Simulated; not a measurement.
Zone-centre phonons of AlGaN$_{2}$ at 22 GPa: input and output

The calculation used DFT PBE, scalar-relativistic, plane waves, PAW.

Launched with:
```bash
dft run input.yaml --threads 1 --pin off --max-ram 3072MiB --backend cpu --events-out ev --progress --plain --runs-dir out
```

Input (bare energies are in eV):
```yaml
crystal:
  lattice:
    - [3.0687479659, 0.0, 0.0]
    - [0.0, 3.0687479659, 0.0]
    - [0.0, 0.0, 4.3121283402]
  atoms:
    - { symbol: Al, position: [0.5, 0.5, 0.5] }
    - { symbol: Ga, position: [0.0, 0.0, 0.0] }
    - { symbol: "N", position: [0.5, 0.0, 0.738125979] }
    - { symbol: "N", position: [0.0, 0.5, 0.261874021] }
basis:
  ecutwfc: 420
kpoints:
  mp_grid: { grid: [8, 8, 6] }
hamiltonian:
  xc: pbe
scf:
  occupations: { method: fixed }
output:
  eigenvalues: true
phonons:
  method: dfpt
  dielectric: true
  rigid_motions: translations
  eigenvectors: true
```

Results section of the output:
```
--- Phonons (Γ-DFPT): 7 representative perturbations + reference, on 196 of 384 k-points (Σ response iterations 22) ---
  k mesh reduced under 1 symmetry operation, with k and −k counted as one. Each operation leaves every solved perturbation unchanged. A smaller set is not considered because the run solves the response ...
  ASR residual: 1.039e-4 → 0.000e0 eV/Å²; symmetrization residual: 1.132e-5 eV/Å²
  ASR residual per site (eV/Å²): 4.52e-5 2.22e-5 1.04e-4 1.04e-4
  Γ frequencies (cm⁻¹): 0.00 0.00 0.00 251.22 251.22 471.50 633.03 633.03 681.84 752.40 752.40 755.10
  ε∞ (high-frequency dielectric tensor):
        4.960110     0.000000    -0.000000
        0.000000     4.960110     0.000000
       -0.000000     0.000000     4.952657
  ε⁰ (static dielectric tensor: ions relaxed, cell fixed):
        8.468321    -0.000000     0.000000
       -0.000000     8.468321     0.000000
        0.000000     0.000000     8.553313
  ε⁰ − ε∞ (ionic part):
        3.508211    -0.000000     0.000000
       -0.000000     3.508211     0.000000
        0.000000     0.000000     3.600656
  softest optical mode at Γ: 251.22 cm⁻¹; the repairs (sum rule, projections) moved no ω² at Γ by more than (2.16 cm⁻¹)²
  Born effective charges Z* (e; rows j = field, columns β = displacement):
    site 0:
         2.51152    0.00000   -0.00000
         0.00000    2.51152    0.00000
        -0.00000    0.00000    2.68467
    site 1:
         2.59848    0.00000   -0.00000
         0.00000    2.59848    0.00000
         0.00000    0.00000    2.47062
    site 2:
        -2.66907    0.00000   -0.00000
         0.00000   -2.44093    0.00000
        -0.00000    0.00000   -2.57764
    site 3:
        -2.44093    0.00000    0.00000
         0.00000   -2.66907    0.00000
        -0.00000    0.00000   -2.57764
  Z* charge neutrality: 8.209e-3 e pre-enforcement
  solved inside a basis spanned on kpoints, on 8×8×6 k-points, its susceptibility summed on 12×12×8: ε∞ is read to err by 2.2e-2, Z* by 2.8e-2 e (field_mesh: kpoints solves on kpoints); Z* is corrected for ...
  optical modes at Γ without the LO–TO term, one row a degenerate level:
      ω (cm⁻¹) modes IR ((D/Å)²/amu)
        251.22      2             0.2585
        471.50      1             1.6509
        633.03      2            36.8685
        681.84      1            28.4189
        752.40      2            21.2230
        755.10      1             0.0000
  optical modes at Γ + LO–TO along q̂ = [1.0000, 0.0000, 0.0000]:
      ω (cm⁻¹) modes IR ((D/Å)²/amu)
        251.22      1             0.1292
        252.72      1             0.0397
        471.50      1             1.6509
        633.03      1            18.4342
        681.84      1            28.4189
        695.36      1             2.1007
        752.40      1            10.6115
        755.10      1             0.0000
        889.65      1            27.0345
  optical modes at Γ + LO–TO along q̂ = [0.0000, 1.0000, 0.0000]:
      ω (cm⁻¹) modes IR ((D/Å)²/amu)
        251.22      1             0.1292
        252.72      1             0.0397
        471.50      1             1.6509
        633.03      1            18.4342
        681.84      1            28.4189
        695.36      1             2.1007
        752.40      1            10.6115
        755.10      1             0.0000
        889.65      1            27.0345
  optical modes at Γ + LO–TO along q̂ = [0.0000, 0.0000, 1.0000]:
      ω (cm⁻¹) modes IR ((D/Å)²/amu)
        251.22      2             0.2585
        479.56      1             0.3111
        633.03      2            36.8685
        752.40      2            21.2230
        755.10      1             0.0000
        880.98      1            29.7588
```

It took 100 s on 1 thread of Intel(R) Xeon(R) Platinum 8375C CPU @ 2.90GHz (Ice Lake), on a shared host, peak memory 0.92 GiB.

Other phases may be more stable at this pressure. The run warned that the force constants aren't converged on this k mesh, so the frequencies and all that is formed from them are rough.